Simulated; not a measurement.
**SrC$_{2}$: ε∞ with and without local fields**

Plane-wave DFT with scalar-relativistic PAW potentials. The crystal relaxes under PBE to I4/mmm with a = 4.123 Å, c = 6.806 Å, 19.28 Å³/atom. No spin polarisation.

A sum over independent transitions (r2SCAN, gap on the mesh 2.00 eV) gives a mean ε∞ of 3.73.

What does self-consistent linear response to a field give, and why do the two differ?

3.36, which is 9.8 % lower. The response calculation lets the induced density act back: the Hartree local fields oppose the polarisation and lower ε∞, more so where the density is uneven, while the exchange-correlation kernel raises it again by part of that. The net effect here is a decrease, as usual.

Time and hardware: 3 timed runs behind this took 13 s to 25 min of wall time each, on 1 to 2 threads of various Arm Neoverse and Intel Xeon processors. The hosts were shared with other jobs. The program was a development build.
